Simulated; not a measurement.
# Si (I4_1/amd): further runs

The runs below take Si through single point, with PBE.

All numbers are computed with an electronic-structure code; they aren't measurements. Logs are shortened: lines on timing, memory, paths and dates and some standing lists are left out, and cuts for length are marked.

### Step 1. Starting point

Symmetry: I4_1/amd, No. 141, tetragonal system. The conventional cell has a = 4.743 Å, b = 4.743 Å, c = 2.659 Å, α = 90.00°, β = 90.00°, γ = 90.00°. Si (site symmetry -4m2) is surrounded by 6 Si at 2.46 to 2.66 Å.

This isn't the form of Si at room conditions, which is diamond.

### Step 2. Single point, PBE

input.yaml reads:

```yaml
crystal:
  lattice:
    - [-2.3713723045, 2.3713723045, 1.3292653899]
    - [2.3713723045, -2.3713723045, 1.3292653899]
    - [2.3713723045, 2.3713723045, -1.3292653899]
  atoms:
    - { symbol: Si, position: [0.5, 0.5, 0.0] }
    - { symbol: Si, position: [0.25, 0.75, 0.5] }
hamiltonian:
  xc: pbe
  pseudopotentials: { kind: paw }
kpoints:
  mp_grid: { grid: [11, 11, 11] }
scf:
  occupations: { method: gaussian, width: 0.014 }
output:
  forces: true
  stress: true
  eigenvalues: true
  write_density: true
  write_potential: true
  elf: true
  volumetric_format: npy
```

Potentials or basis: built-in PAW.

On the command line:

```bash
$ dft run input.yaml --threads 2 --pin off --max-ram 5632MiB --backend cpu --events-out ev --progress --plain --runs-dir out
```

What it wrote:

```text
Warning: RAYON_NUM_THREADS=2 ignored (pool sized by the plan → 2); use --threads N
Engine: dft, x86_64-unknown-linux-gnu
Pseudopotentials: kind: paw
Pseudopotential: Si, paw, valence charge 4, recommended cutoff 420 eV (normal), Si.paw
Functional definition: PBE
  parameter kappa = 0.804
  parameter beta = 0.06672455060314922
  exchange = pbe_x(kappa = kappa, mu = beta*pi^2/3)
  correlation = pbe_c(beta = beta)
Crystal: 2 atoms, lattice volume = 29.900 Å³
Basis set: ecut = 420 eV, 581 PW (Γ), exchange–correlation on 50×50×50 points (8 copies of the dense FFT grid, shifted against one another)
Bands: 8, of which v1, the nominal top of the filled ones, is band 4 counted from 1 (3 counted from 0)
Symmetry: 16 space group operations
Space group: I41/amd (ITA 141), of the structure as read, at distance tolerance 3.1e-5 Å
k-points: 126 of 1331
Non-local potential: Si, projectors of the file, l = 0: 2, l = 1: 2, l = 2: 2
PAW form: soft (Blöchl's): semilocal exchange-correlation on the pseudo side does not see the compensation charge
PAW one-centre angular grid: Si, 110 points (default); XC on 64 Gauss nodes
Initial density: superposition of atomic densities (neutral atoms: chi_scale 0, normalization atom), corrected by the library's trained network
Initial wavefunctions: pseudopotential atomic-orbital guess
Functional: x = pbe(κ = 0.804, μ = 0.2195149727645171), c = pbe(β = 0.06672455060314922)
SCF iter   1: F=—  HF=-1271.020673 eV  |F-HF|=—  |Δ(HF+E_count)|=         —  Δρ=1.55e-3  dr2=2.46e-4  ethr=1.77e-3  ⟨swp⟩=5.7  Hψ=8500  notcnv=0
preconditioner: auto → none  [metal: Δε(μ)=0.015 eV  Ē_g=10.222 eV  σ=0.014 eV  W_gap=0.44  n_scr=4 (ndim 8)  ℏωp=19.2 eV  f_vac=0.000  D(μ)=1.78/eV (n_scr^D=16)  sad-step TF]
SCF iter   2: F=—  HF=-1271.020874 eV  |F-HF|=—  |Δ(HF+E_count)|=   2.01e-4  Δρ=8.99e-4  dr2=8.18e-5  ethr=3.07e-6  ⟨swp⟩=2.2  Hψ=2571  notcnv=0  defer=3
SCF iter   3: F=—  HF=-1271.020973 eV  |F-HF|=—  |Δ(HF+E_count)|=   9.87e-5  Δρ=7.73e-5  dr2=1.45e-6  ethr=1.02e-6  ⟨swp⟩=2.0  Hψ=1481  notcnv=0  defer=3
SCF iter   4: F=—  HF=-1271.020973 eV  |F-HF|=—  |Δ(HF+E_count)|=   1.73e-7  Δρ=2.54e-5  dr2=1.42e-7  ethr=1.81e-8  ⟨swp⟩=1.0  Hψ=976  notcnv=0  defer=3
iter 5 did not close the SCF: its close was put off for the readings that it lacked (scf_convergence_deferred on its scf_iter line)
SCF iter   5: F=-1271.020973 eV  HF=-1271.020973 eV  |F-HF|=4.73e-10  |Δ(HF+E_count)|=   1.78e-8  Δρ=2.05e-6  dr2=1.14e-9  ethr=1.78e-9  ⟨swp⟩=2.0  Hψ=1478  notcnv=0  defer=3
SCF iter   6: F=-1271.020973 eV  HF=-1271.020973 eV  |F-HF|=1.21e-11  |Δ(HF+E_count)|=  2.38e-10  Δρ=3.35e-7  dr2=2.84e-11  ethr=1.43e-11  ⟨swp⟩=4.4  Hψ=4674  notcnv=0
SCF 1 converged in 6 iterations: F = -1271.020973 eV  dr2 = 2.84e-11
SCF converged after 6 iterations
Free energy (F): -1271.020973 eV
Harris-Foulkes:  -1271.020973 eV  (|F-HF|=1.21e-11)
Internal energy: -1271.020798 eV  (E = F + TS)
E sigma→0 (E₀):  -1271.020885 eV
Entropy (-TS):   -0.000175 eV (-0.088 meV/atom)
Fermi energy:    9.953904 eV
--- Per-component energies (eV) ---
  E_band       = 35.462319
  E_kinetic    = 82.711811
  E_local      = -3.123326  (includes V_loc(G=0)·N_el)
  E_nonlocal   = 51.203269
  E_hartree    = 2.316822
  E_xc         = -111.911558
  E_vxc        = -95.573928  (∫ρ·V_xc dr)
  E_paw        = -1024.945097  (= ΣΔE_a)
  E_vpaw       = -4.389171  (= ΣTr[D̂ρ^β])
  E_aug_tail   = 0.000013  (compensation charges beyond the density's cutoff)
  E_ewald      = -267.272733
  E_smearing   = -0.000175  (= −TS)
  E_closure    = 0.000000  (closes the sum)
  Σ components = -1271.020973   (vs F -1271.020973, Δ=0.00e0)
--- Forces (eV/Å), atoms counted from 1 ---
  atom   1  Si     0.00000000     0.00000000     0.00000000
  atom   2  Si    -0.00000000     0.00000000     0.00000000
  max |Σ_I F_I| component: 3.47e-18 eV/Å
--- Stress (GPa, compression-positive) ---
        3.713123       0.000000       0.000000
        0.000000       3.713123       0.000000
        0.000000      -0.000000       2.257767
  P = ⅓ Tr σ = 3.2280 GPa (32.280 kbar)
--- Band table (eV; the first three rows and the last of 126) ---
  k-point 0: bands = ["-3.9702", "7.4895", "7.4895", "8.1963", "11.4892", "17.4577", "19.0707", "19.0792"]
  k-point 1: bands = ["-3.8645", "6.0644", "7.5847", "9.1708", "12.2044", "16.4490", "18.4332", "18.9437"]
  k-point 2: bands = ["-3.5478", "4.2982", "7.8700", "9.8928", "14.0259", "14.9232", "17.1687", "18.6558"]
  k-point 125: bands = ["1.0964", "1.7286", "3.1193", "3.7441", "15.4800", "15.4967", "22.4913", "22.9968"]
```

Wall time 0.48 s (2 threads of AMD EPYC 9R45 (Zen 5), shared host); peak memory 0.38 GiB.

Results:

| Quantity | Value |
| --- | --- |
| Free energy | -1271.0210 eV |
| Pressure | 3.2 GPa |
| Band gap on the k mesh | none (metal or under the smearing width) |

Stress tensor (GPa, compression positive):
```
3.71 0.00 0.00
0.00 3.71 0.00
0.00 0.00 2.26
```

Levels at points of the mesh, in eV from the Fermi level:
```tsv
k point	band 1	band 2	band 3	band 4	band 5	band 6	band 7	band 8
(0.00, 0.00, 0.00)	-13.92	-2.46	-2.46	-1.76	1.54	7.50	9.12	9.13
```

### Step 3. Single point, PBE

Changes to input.yaml since step 2:

```diff
@@ -14,3 +14,3 @@
 scf:
-  occupations: { method: gaussian, width: 0.014 }
+  occupations: { method: gaussian, width: 0.015 }
 output:
@@ -19,5 +19 @@
   eigenvalues: true
-  write_density: true
-  write_potential: true
-  elf: true
-  volumetric_format: npy
```

Potentials or basis: built-in PAW.

On the command line:

```bash
$ dft run input.yaml --threads 2 --pin off --max-ram 5632MiB --backend cpu --events-out ev --progress --plain --runs-dir out
```

Run time: 0.38 s. Hardware: 2 threads of AMD EPYC 9R45 (Zen 5), shared host; peak memory 0.37 GiB.

Results (log left out):

| Item | Value |
| --- | --- |
| Free energy | -1271.0210 eV |
| Pressure | 3.2 GPa |
| Band gap on the k mesh | none (metal or under the smearing width) |

Stress tensor (GPa, compression positive):
```
3.71 0.00 0.00
0.00 3.71 0.00
0.00 0.00 2.26
```

Levels at points of the mesh, in eV from the Fermi level:
```
           k point  band 1  band 2  band 3  band 4  band 5  band 6  band 7  band 8
(0.00, 0.00, 0.00)  -13.92   -2.46   -2.46   -1.76    1.54    7.50    9.12    9.13
```
